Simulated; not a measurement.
TaF3:

```
CELL_PARAMETERS angstrom
3.90120 0.00000 0.00000
0.00000 3.90120 0.00000
0.00000 0.00000 3.90120
ATOMIC_POSITIONS crystal
Ta 0.00000 0.00000 0.00000
F 0.00000 0.00000 0.50000
F 0.00000 0.50000 0.00000
F 0.50000 0.00000 0.00000
```

- Program: an electronic-structure code
- Task: single point
- Functional: PBEsol
- Potentials or basis: all-electron LAPW, scalar-relativistic
- Cutoff: 505 eV (chosen from the basis error)
- Basis error allowed: 0.001 eV/atom
- k mesh: 7 × 7 × 7
- Occupations: fermi-dirac, width 0.05 eV
- Spin: no spin polarisation

On this cell: pressure 20.5 GPa; largest force zero by symmetry; band gap on the k mesh none (metal or under the smearing width).

The same run follows on a disturbed copy (atoms moved at random, drawn with an rms of 0.05 Å):

```
Ta F
1.0
     3.90120    0.00000    0.00000
     0.00000    3.90120    0.00000
     0.00000    0.00000    3.90120
Ta F
1 3
Direct
  0.98840 0.99287 0.99852
  0.99815 0.98916 0.50636
  0.99607 0.50675 0.00910
  0.49141 0.98483 0.00771
```

Problem. What does the disturbed cell give?

Solution. The energy (extrapolated to zero smearing) moves by +19.9 meV/atom; pressure 21.0 GPa; largest force 2.198 eV/Å; band gap on the k mesh none (metal or under the smearing width).

Forces on the atoms (eV/Å):
```
Ta   0.597  1.700  1.260
F   -0.121  0.068 -1.025
F   -0.096 -1.886 -0.123
F   -0.380  0.118 -0.112
```

Stress tensor (GPa, compression positive):
```
20.59 -0.06 -0.20
-0.06 21.65 -0.13
-0.20 -0.13 20.89
```

Caveats: so large a pressure means that the cell lies far from this level's equilibrium, or that cutoff or potentials fall short (some runs).

Of two timed runs behind this (PBEsol single point; inputs of 4 atoms), the shorter took 16 s of wall time and the longer 4.2 min, on 2 threads of Arm Neoverse V2. Launch command: `dft run input.yaml --threads 2 --pin off --max-ram 8192MiB --backend cpu --events-out ev --progress --plain --runs-dir out`. The hosts were shared, and the program was a development build.
